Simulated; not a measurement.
Ti:

```
CELL_PARAMETERS angstrom
2.95000 0.00000 0.00000
-1.47500 2.55477 0.00000
0.00000 0.00000 4.68000
ATOMIC_POSITIONS crystal
Ti 0.66667 0.33333 0.75000
Ti 0.33333 0.66667 0.25000
```

Base run:

| Property | Result |
| --- | --- |
| Program | unnamed code |
| Functional | r2SCAN |
| Potentials or basis | all-electron LAPW, scalar-relativistic |
| Cutoff | 220 eV (chosen from the basis error) |
| Basis error allowed | 0.001 eV/atom |
| k mesh | 10 × 10 × 6 |
| Occupations | fermi-dirac, width 0.05 eV |
| Spin | no spin polarisation |

Its results: pressure -2.1 GPa.

Q: After a change of settings the same cell gave: pressure -9.8 GPa. Which change was it?
A. functional from r2SCAN to PBE
B. functional from r2SCAN to PBEsol
C. functional from r2SCAN to LDA

A: C.

Timing: 4 timed runs behind this (inputs of 2 atoms) needed 9.1 to 12 s of wall time each, on one thread of AMD EPYC 7R43 (Zen 3) or Arm Neoverse V2. The hosts were shared with other jobs. The program was a development build.
